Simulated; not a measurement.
The system is BaAs2Ru2.

```
CELL_PARAMETERS angstrom
-2.08560 2.08560 6.21246
2.08560 -2.08560 6.21246
2.08560 2.08560 -6.21246
ATOMIC_POSITIONS crystal
Ba 0.00000 0.00000 0.00000
Ru 0.25000 0.75000 0.50000
Ru 0.75000 0.25000 0.50000
As 0.34863 0.34863 0.00000
As 0.65137 0.65137 0.00000
```

The cell is a database's computed one.

```yaml
Program: an electronic-structure code
Task: single point
Functional: PBEsol
Potentials_or_basis: all-electron LAPW, scalar-relativistic
Cutoff: 331 eV (chosen from the basis error)
Basis_error_allowed: 0.001 eV/atom
k_mesh: 9 × 9 × 9
Occupations: fermi-dirac, width 0.05 eV
Spin: no spin polarisation
```

On this cell: pressure -3.0 GPa; largest force 0.059 eV/Å; band gap on the k mesh none (metal or under the smearing width).

The same run follows on a disturbed copy (atoms moved at random, drawn with an rms of 0.05 Å):

```xyz
5
Lattice="-2.0856 2.0856 6.2125 2.0856 -2.0856 6.2125 2.0856 2.0856 -6.2125" Properties=species:S:1:pos:R:3 pbc="T T T"
Ba   -0.0217    0.0149   -0.0057
Ru    2.0891    0.0460    3.0830
Ru   -0.0059    2.0605    3.0640
As    0.0289    0.0122    4.3683
As   -0.0221   -0.0150    8.0482
```

What changes?

The energy (extrapolated to zero smearing) moves by +13.4 meV/atom; pressure -4.2 GPa; largest force 0.900 eV/Å; band gap on the k mesh none (metal or under the smearing width).

Forces in eV/Å, atoms in the order of the input:
```
Ba   0.047 -0.028 -0.048
Ru   0.135 -0.863  0.217
Ru  -0.083  0.591  0.376
As  -0.291 -0.254 -0.715
As   0.193  0.553  0.170
```

Stress tensor (GPa, compression positive):
```
-4.07  0.00 -0.72
 0.00 -4.38 -1.42
-0.72 -1.42 -4.19
```

Cost: of two timed runs behind this (PBEsol single point; inputs of 5 atoms), the shorter took 58 s of wall time and the longer 10 min, on 4 threads of AMD EPYC 7R43 (Zen 3). Launch command: `dft run input.yaml --threads 4 --pin off --max-ram 12288MiB --backend cpu --events-out ev --progress --plain --runs-dir out`. The hosts were shared, and the program was a development build.
